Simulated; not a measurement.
**PdF$_{2}$: eigenvalues along the path**

```
CELL_PARAMETERS angstrom
4.93100 0.00000 0.00000
0.00000 4.93100 0.00000
0.00000 0.00000 3.36700
ATOMIC_POSITIONS crystal
Pd 0.00000 0.00000 0.00000
Pd 0.50000 0.50000 0.50000
F 0.30200 0.30200 0.00000
F 0.19800 0.80200 0.50000
F 0.69800 0.69800 0.00000
F 0.80200 0.19800 0.50000
```

Atoms are numbered in the order listed.

The cell is COD entry 9009078, as deposited and not checked against the literature; nothing was relaxed.

Spin polarisation is left out, and whether a magnetic state lies lower isn't shown here.

The calculation used DFT, PBE, all-electron LAPW, scalar-relativistic.

Numerical set-up: a Γ-centred 6×6×8 k mesh, Fermi–Dirac smearing of 0.08 eV, basis error target 1 meV/atom, no spin polarisation.

Path points, in fractions of the reciprocal vectors: Γ (0.000, 0.000, 0.000), X (0.000, 0.500, 0.000), M (0.500, 0.500, 0.000), Z (0.000, 0.000, 0.500), R (0.000, 0.500, 0.500), A (0.500, 0.500, 0.500). Levels in eV from the Fermi level; bands 29 to 56, counted from the lowest band of the run. The gap is zero.

```
# k(1/Å) point b29 b30 b31 b32 b33 b34 b35 b36 b37 b38 b39 b40 b41 b42 b43 b44 b45 b46 b47 b48 b49 b50 b51 b52 b53 b54 b55 b56
0.000 Γ -7.62 -7.38 -6.30 -6.30 -6.14 -5.38 -5.38 -5.37 -4.58 -4.17 -4.17 -3.81 -2.07 -2.05 -1.94 -1.94 -1.89 -1.19 -0.75 0.37 0.37 1.16 2.25 7.95 7.95 8.99 10.92 12.69
0.080 - -7.60 -7.37 -6.30 -6.29 -6.13 -5.41 -5.40 -5.37 -4.60 -4.21 -4.19 -3.82 -2.04 -2.04 -1.93 -1.93 -1.88 -1.17 -0.76 0.36 0.36 1.14 2.30 7.79 7.98 9.09 10.98 12.50
0.159 - -7.55 -7.33 -6.29 -6.29 -6.10 -5.47 -5.46 -5.37 -4.64 -4.30 -4.21 -3.84 -2.01 -1.97 -1.91 -1.90 -1.84 -1.12 -0.79 0.34 0.35 1.08 2.44 7.43 8.07 9.28 11.16 12.14
0.239 - -7.47 -7.27 -6.29 -6.28 -6.05 -5.58 -5.55 -5.36 -4.70 -4.45 -4.24 -3.87 -1.98 -1.89 -1.87 -1.85 -1.78 -1.03 -0.84 0.31 0.32 0.98 2.66 7.00 8.21 9.44 11.46 11.79
0.319 - -7.36 -7.19 -6.28 -6.26 -5.98 -5.71 -5.66 -5.34 -4.79 -4.62 -4.26 -3.91 -1.93 -1.82 -1.82 -1.79 -1.70 -0.93 -0.86 0.27 0.29 0.84 2.95 6.53 8.40 9.54 11.48 11.79
0.398 - -7.23 -7.09 -6.27 -6.25 -5.96 -5.86 -5.72 -5.32 -4.88 -4.81 -4.25 -3.96 -1.89 -1.77 -1.77 -1.74 -1.60 -1.00 -0.69 0.24 0.25 0.67 3.31 6.05 8.63 9.59 11.23 11.62
0.478 - -7.10 -6.99 -6.26 -6.25 -6.05 -6.02 -5.66 -5.27 -5.01 -4.97 -4.23 -4.02 -1.84 -1.75 -1.72 -1.69 -1.50 -1.09 -0.46 0.21 0.22 0.48 3.71 5.56 8.89 9.59 11.04 11.31
0.557 - -6.97 -6.91 -6.25 -6.24 -6.15 -6.15 -5.53 -5.22 -5.19 -5.06 -4.19 -4.08 -1.81 -1.76 -1.68 -1.67 -1.40 -1.19 -0.22 0.19 0.20 0.26 4.14 5.07 9.15 9.52 10.94 11.07
0.637 X -6.90 -6.90 -6.25 -6.25 -6.20 -6.20 -5.37 -5.37 -5.15 -5.15 -4.14 -4.14 -1.78 -1.78 -1.66 -1.66 -1.29 -1.29 0.02 0.02 0.18 0.18 4.60 4.60 9.37 9.37 10.94 10.94
0.717 - -6.94 -6.94 -6.25 -6.25 -6.14 -6.14 -5.35 -5.35 -5.14 -5.14 -4.15 -4.15 -1.79 -1.79 -1.67 -1.67 -1.29 -1.29 0.01 0.01 0.19 0.19 4.64 4.64 9.23 9.23 11.09 11.09
0.796 - -7.05 -7.05 -6.26 -6.26 -6.01 -6.01 -5.31 -5.31 -5.12 -5.12 -4.19 -4.19 -1.81 -1.81 -1.70 -1.70 -1.28 -1.28 -0.03 -0.03 0.21 0.21 4.74 4.74 8.90 8.90 11.44 11.44
0.876 - -7.17 -7.17 -6.27 -6.27 -5.85 -5.85 -5.24 -5.24 -5.09 -5.09 -4.26 -4.26 -1.86 -1.86 -1.75 -1.75 -1.27 -1.27 -0.09 -0.09 0.24 0.24 4.91 4.91 8.50 8.50 11.88 11.88
0.956 - -7.29 -7.29 -6.29 -6.29 -5.70 -5.70 -5.14 -5.14 -5.05 -5.05 -4.34 -4.34 -1.92 -1.92 -1.80 -1.80 -1.26 -1.26 -0.15 -0.15 0.28 0.28 5.14 5.14 8.09 8.09 12.34 12.34
1.035 - -7.38 -7.38 -6.31 -6.31 -5.56 -5.56 -5.03 -5.03 -5.02 -5.02 -4.43 -4.43 -2.00 -2.00 -1.85 -1.85 -1.24 -1.24 -0.21 -0.21 0.31 0.31 5.40 5.40 7.68 7.68 12.79 12.79
1.115 - -7.46 -7.46 -6.32 -6.32 -5.45 -5.45 -4.99 -4.99 -4.92 -4.92 -4.52 -4.52 -2.06 -2.06 -1.89 -1.89 -1.23 -1.23 -0.25 -0.25 0.34 0.34 5.69 5.69 7.29 7.29 13.19 13.19
1.195 - -7.50 -7.50 -6.33 -6.33 -5.38 -5.38 -4.97 -4.97 -4.83 -4.83 -4.60 -4.60 -2.11 -2.11 -1.92 -1.92 -1.23 -1.23 -0.28 -0.28 0.36 0.36 5.97 5.97 6.95 6.95 13.40 13.40
1.274 M -7.51 -7.51 -6.33 -6.33 -5.35 -5.35 -4.96 -4.96 -4.79 -4.79 -4.64 -4.64 -2.13 -2.13 -1.93 -1.93 -1.23 -1.23 -0.29 -0.29 0.37 0.37 6.13 6.13 6.77 6.77 13.44 13.44
1.387 - -7.51 -7.46 -6.33 -6.32 -5.42 -5.39 -4.99 -4.95 -4.91 -4.76 -4.68 -4.51 -2.13 -2.07 -1.93 -1.89 -1.25 -1.21 -0.32 -0.22 0.34 0.37 5.65 6.17 6.80 7.26 13.36 13.42
1.499 - -7.51 -7.29 -6.33 -6.30 -5.65 -5.50 -5.08 -5.06 -4.94 -4.73 -4.67 -4.33 -2.12 -1.93 -1.93 -1.80 -1.32 -1.16 -0.40 -0.04 0.28 0.37 4.96 6.27 6.90 7.98 12.82 13.12
1.612 - -7.51 -7.05 -6.32 -6.26 -5.98 -5.65 -5.18 -5.17 -4.90 -4.71 -4.57 -4.17 -2.10 -1.93 -1.82 -1.70 -1.42 -1.09 -0.54 0.21 0.23 0.37 4.27 6.46 7.06 8.72 12.09 12.74
1.725 - -7.51 -6.89 -6.31 -6.24 -6.20 -5.81 -5.27 -5.25 -4.84 -4.63 -4.46 -4.04 -2.08 -1.94 -1.76 -1.66 -1.55 -1.00 -0.71 0.18 0.37 0.53 3.63 6.71 7.26 9.40 11.47 12.28
1.837 - -7.52 -7.02 -6.31 -6.25 -6.03 -5.95 -5.33 -5.31 -4.77 -4.52 -4.35 -3.94 -2.07 -1.94 -1.77 -1.71 -1.67 -0.91 -0.90 0.21 0.37 0.79 3.06 7.03 7.48 9.79 11.20 11.79
1.950 - -7.54 -7.23 -6.30 -6.27 -6.05 -5.72 -5.36 -5.35 -4.68 -4.38 -4.26 -3.86 -2.06 -1.94 -1.86 -1.81 -1.79 -1.06 -0.83 0.28 0.37 1.00 2.62 7.40 7.71 9.59 11.35 11.62
2.063 - -7.59 -7.35 -6.30 -6.29 -6.12 -5.47 -5.38 -5.37 -4.61 -4.24 -4.20 -3.82 -2.06 -1.99 -1.94 -1.90 -1.86 -1.16 -0.77 0.34 0.37 1.12 2.34 7.76 7.88 9.19 11.03 12.30
2.175 Γ -7.62 -7.38 -6.30 -6.30 -6.14 -5.38 -5.38 -5.37 -4.58 -4.17 -4.17 -3.81 -2.07 -2.05 -1.94 -1.94 -1.89 -1.19 -0.75 0.37 0.37 1.16 2.25 7.95 7.95 8.99 10.92 12.69
2.292 - -7.59 -7.36 -6.30 -6.30 -6.12 -5.43 -5.36 -5.36 -4.66 -4.21 -4.21 -3.83 -2.06 -2.02 -1.92 -1.92 -1.89 -1.14 -0.77 0.33 0.33 1.14 2.35 8.04 8.04 9.00 10.94 12.72
2.408 - -7.51 -7.31 -6.32 -6.32 -6.05 -5.56 -5.28 -5.28 -4.85 -4.31 -4.31 -3.87 -2.05 -1.94 -1.90 -1.86 -1.86 -1.02 -0.82 0.23 0.23 1.06 2.64 8.32 8.32 9.05 11.00 12.51
2.525 - -7.39 -7.24 -6.32 -6.32 -5.94 -5.75 -5.21 -5.21 -5.12 -4.44 -4.44 -3.95 -2.01 -1.89 -1.84 -1.77 -1.77 -0.89 -0.86 0.08 0.08 0.92 3.10 8.75 8.75 9.09 11.11 11.80
2.642 - -7.24 -7.15 -6.29 -6.29 -5.96 -5.78 -5.41 -5.17 -5.17 -4.57 -4.57 -4.06 -1.97 -1.87 -1.74 -1.66 -1.66 -0.99 -0.68 -0.09 -0.09 0.74 3.70 9.08 9.27 9.27 11.11 11.27
2.758 - -7.08 -7.06 -6.22 -6.22 -6.14 -5.68 -5.59 -5.23 -5.23 -4.63 -4.63 -4.22 -1.90 -1.82 -1.66 -1.55 -1.55 -1.11 -0.51 -0.24 -0.24 0.52 4.39 8.86 9.85 9.85 10.62 11.48
2.875 - -6.98 -6.95 -6.26 -6.12 -6.12 -5.91 -5.40 -5.40 -5.37 -4.63 -4.63 -4.42 -1.82 -1.74 -1.61 -1.45 -1.45 -1.24 -0.37 -0.37 -0.36 0.30 5.15 8.32 10.40 10.40 10.48 11.69
2.992 - -6.91 -6.88 -6.28 -6.09 -5.97 -5.97 -5.59 -5.59 -5.14 -4.65 -4.61 -4.61 -1.73 -1.64 -1.61 -1.38 -1.38 -1.38 -0.47 -0.47 -0.22 0.09 5.95 7.58 10.60 10.86 10.86 11.23
3.108 Z -6.88 -6.88 -6.22 -6.22 -5.81 -5.81 -5.78 -5.78 -4.89 -4.89 -4.60 -4.60 -1.65 -1.65 -1.51 -1.51 -1.35 -1.35 -0.50 -0.50 -0.08 -0.08 6.77 6.77 10.86 10.86 11.04 11.04
3.188 - -6.87 -6.87 -6.26 -6.26 -5.80 -5.80 -5.77 -5.77 -4.88 -4.88 -4.60 -4.60 -1.65 -1.65 -1.55 -1.55 -1.32 -1.32 -0.56 -0.56 -0.01 -0.01 6.79 6.79 10.63 10.63 11.22 11.22
3.268 - -6.85 -6.85 -6.33 -6.33 -5.82 -5.82 -5.70 -5.70 -4.84 -4.84 -4.60 -4.60 -1.65 -1.65 -1.62 -1.62 -1.28 -1.28 -0.68 -0.68 0.13 0.13 6.84 6.84 10.29 10.29 11.43 11.43
3.347 - -6.81 -6.81 -6.43 -6.43 -5.86 -5.86 -5.62 -5.62 -4.80 -4.80 -4.58 -4.58 -1.72 -1.72 -1.64 -1.64 -1.24 -1.24 -0.80 -0.80 0.29 0.29 6.93 6.93 9.89 9.89 11.63 11.63
3.427 - -6.77 -6.77 -6.51 -6.51 -5.91 -5.91 -5.54 -5.54 -4.80 -4.80 -4.53 -4.53 -1.82 -1.82 -1.64 -1.64 -1.22 -1.22 -0.91 -0.91 0.44 0.44 7.06 7.06 9.49 9.49 11.81 11.81
3.506 - -6.72 -6.72 -6.59 -6.59 -5.96 -5.96 -5.47 -5.47 -4.82 -4.82 -4.44 -4.44 -1.91 -1.91 -1.64 -1.64 -1.21 -1.21 -0.98 -0.98 0.57 0.57 7.24 7.24 9.08 9.08 11.97 11.97
3.586 - -6.67 -6.67 -6.63 -6.63 -6.02 -6.02 -5.41 -5.41 -4.85 -4.85 -4.36 -4.36 -1.99 -1.99 -1.63 -1.63 -1.22 -1.22 -1.03 -1.03 0.66 0.66 7.45 7.45 8.69 8.69 12.08 12.08
3.666 - -6.68 -6.68 -6.62 -6.62 -6.06 -6.06 -5.37 -5.37 -4.88 -4.88 -4.31 -4.31 -2.04 -2.04 -1.63 -1.63 -1.23 -1.23 -1.04 -1.04 0.72 0.72 7.70 7.70 8.33 8.33 12.14 12.14
3.745 R -6.69 -6.69 -6.61 -6.61 -6.07 -6.07 -5.36 -5.36 -4.89 -4.89 -4.29 -4.29 -2.06 -2.06 -1.63 -1.63 -1.24 -1.24 -1.05 -1.05 0.75 0.75 7.98 7.98 8.02 8.02 12.17 12.17
3.825 - -6.70 -6.70 -6.61 -6.61 -6.06 -6.06 -5.39 -5.39 -4.86 -4.86 -4.28 -4.28 -2.05 -2.05 -1.63 -1.63 -1.23 -1.23 -1.05 -1.05 0.73 0.73 7.93 7.93 8.09 8.09 11.93 11.93
3.905 - -6.73 -6.73 -6.60 -6.60 -6.03 -6.03 -5.47 -5.47 -4.79 -4.79 -4.28 -4.28 -2.02 -2.02 -1.63 -1.63 -1.22 -1.22 -1.03 -1.03 0.68 0.68 7.90 7.90 8.20 8.20 11.43 11.43
3.984 - -6.78 -6.78 -6.58 -6.58 -6.00 -6.00 -5.57 -5.57 -4.70 -4.70 -4.28 -4.28 -1.97 -1.97 -1.63 -1.63 -1.23 -1.23 -0.98 -0.98 0.60 0.60 7.90 7.90 8.35 8.35 10.95 10.95
4.064 - -6.83 -6.83 -6.54 -6.54 -5.98 -5.98 -5.66 -5.66 -4.62 -4.62 -4.28 -4.28 -1.91 -1.91 -1.63 -1.63 -1.27 -1.27 -0.90 -0.90 0.50 0.50 7.91 7.91 8.53 8.53 10.52 10.52
4.144 - -6.88 -6.88 -6.49 -6.49 -6.00 -6.00 -5.73 -5.73 -4.55 -4.55 -4.27 -4.27 -1.83 -1.83 -1.62 -1.62 -1.32 -1.32 -0.79 -0.79 0.38 0.38 7.93 7.93 8.74 8.74 10.18 10.18
4.223 - -6.92 -6.92 -6.43 -6.43 -6.05 -6.05 -5.75 -5.75 -4.50 -4.50 -4.27 -4.27 -1.76 -1.76 -1.62 -1.62 -1.39 -1.39 -0.68 -0.68 0.25 0.25 7.97 7.97 8.96 8.96 9.93 9.93
4.303 - -6.94 -6.94 -6.36 -6.36 -6.12 -6.12 -5.76 -5.76 -4.47 -4.47 -4.26 -4.26 -1.68 -1.68 -1.62 -1.62 -1.45 -1.45 -0.57 -0.57 0.15 0.15 8.00 8.00 9.16 9.16 9.82 9.82
4.383 A -6.95 -6.95 -6.33 -6.33 -6.16 -6.16 -5.76 -5.76 -4.46 -4.46 -4.26 -4.26 -1.64 -1.64 -1.62 -1.62 -1.49 -1.49 -0.53 -0.53 0.10 0.10 8.01 8.01 9.24 9.24 9.91 9.91
4.495 - -6.95 -6.92 -6.43 -6.32 -6.19 -6.03 -5.76 -5.76 -4.48 -4.48 -4.29 -4.25 -1.75 -1.64 -1.62 -1.62 -1.50 -1.38 -0.68 -0.53 0.10 0.25 7.91 8.06 8.97 9.31 9.62 9.93
4.608 - -6.93 -6.84 -6.55 -6.28 -6.26 -5.82 -5.76 -5.76 -4.53 -4.52 -4.36 -4.23 -1.89 -1.63 -1.63 -1.63 -1.52 -1.24 -0.92 -0.52 0.11 0.49 7.68 8.12 8.66 9.52 9.53 9.99
4.720 - -6.90 -6.73 -6.63 -6.36 -6.23 -5.77 -5.76 -5.61 -4.60 -4.58 -4.47 -4.25 -1.97 -1.64 -1.63 -1.61 -1.53 -1.15 -1.09 -0.52 0.10 0.66 7.41 7.87 8.81 9.53 9.88 10.11
4.833 - -6.86 -6.66 -6.64 -6.44 -6.15 -5.77 -5.77 -5.45 -4.68 -4.63 -4.60 -4.32 -1.97 -1.64 -1.63 -1.58 -1.52 -1.16 -1.10 -0.51 0.08 0.71 7.18 7.51 9.23 9.62 10.26 10.33
4.946 - -6.85 -6.68 -6.61 -6.40 -6.05 -5.78 -5.78 -5.40 -4.76 -4.68 -4.68 -4.43 -1.90 -1.65 -1.64 -1.56 -1.48 -1.10 -1.10 -0.51 0.03 0.61 6.99 7.20 9.74 9.80 10.46 10.87
5.058 - -6.86 -6.78 -6.48 -6.30 -5.94 -5.79 -5.78 -5.51 -4.83 -4.76 -4.67 -4.53 -1.77 -1.65 -1.65 -1.53 -1.42 -1.16 -0.93 -0.50 -0.02 0.40 6.87 6.96 10.08 10.27 10.70 11.46
5.171 - -6.87 -6.85 -6.32 -6.24 -5.84 -5.78 -5.78 -5.69 -4.88 -4.85 -4.62 -4.58 -1.65 -1.65 -1.62 -1.52 -1.37 -1.27 -0.68 -0.50 -0.06 0.12 6.79 6.82 10.45 10.69 10.93 11.55
5.284 Z -6.88 -6.88 -6.22 -6.22 -5.81 -5.81 -5.78 -5.78 -4.89 -4.89 -4.60 -4.60 -1.65 -1.65 -1.51 -1.51 -1.35 -1.35 -0.50 -0.50 -0.08 -0.08 6.77 6.77 10.86 10.86 11.04 11.04
5.425 - -6.91 -6.87 -6.32 -6.13 -5.97 -5.94 -5.61 -5.57 -5.12 -4.65 -4.61 -4.59 -1.73 -1.66 -1.61 -1.46 -1.36 -1.31 -0.53 -0.52 -0.14 0.15 5.97 7.60 10.33 10.78 11.04 11.27
5.566 - -6.94 -6.93 -6.34 -6.14 -6.04 -6.02 -5.49 -5.34 -5.26 -4.66 -4.61 -4.37 -1.82 -1.81 -1.61 -1.54 -1.39 -1.21 -0.58 -0.54 -0.11 0.44 5.25 8.36 9.56 10.42 11.00 11.52
5.707 - -7.01 -6.96 -6.28 -6.26 -6.10 -5.91 -5.52 -5.31 -5.23 -4.65 -4.55 -4.17 -1.93 -1.84 -1.64 -1.63 -1.43 -1.13 -0.59 -0.50 -0.06 0.68 4.66 8.40 9.30 10.00 11.05 11.68
5.848 - -7.07 -6.96 -6.35 -6.27 -6.04 -5.77 -5.56 -5.42 -5.31 -4.59 -4.43 -4.07 -1.95 -1.82 -1.70 -1.68 -1.46 -1.08 -0.59 -0.40 0.00 0.79 4.25 7.54 9.62 9.65 11.33 11.58
5.990 - -7.07 -6.94 -6.40 -6.32 -5.89 -5.66 -5.63 -5.50 -5.47 -4.62 -4.31 -4.04 -1.89 -1.77 -1.72 -1.71 -1.47 -1.08 -0.56 -0.26 0.07 0.75 4.04 6.66 9.33 9.77 11.33 11.63
6.131 - -7.02 -6.91 -6.41 -6.35 -5.85 -5.80 -5.71 -5.40 -5.39 -4.79 -4.23 -4.04 -1.81 -1.76 -1.72 -1.68 -1.45 -1.11 -0.45 -0.09 0.14 0.58 4.03 5.85 9.20 9.72 11.10 11.41
6.272 - -6.95 -6.89 -6.35 -6.33 -6.05 -6.03 -5.55 -5.30 -5.24 -5.01 -4.18 -4.08 -1.79 -1.76 -1.67 -1.67 -1.39 -1.19 -0.24 0.06 0.18 0.34 4.22 5.15 9.22 9.57 10.96 11.09
6.413 X -6.90 -6.90 -6.25 -6.25 -6.20 -6.20 -5.37 -5.37 -5.15 -5.15 -4.14 -4.14 -1.78 -1.78 -1.66 -1.66 -1.29 -1.29 0.02 0.02 0.18 0.18 4.60 4.60 9.37 9.37 10.94 10.94
```

Run time: the run behind this (6 atoms in its input) took 86 s (wall time) on 2 threads (processor not recorded). The program was a development build.
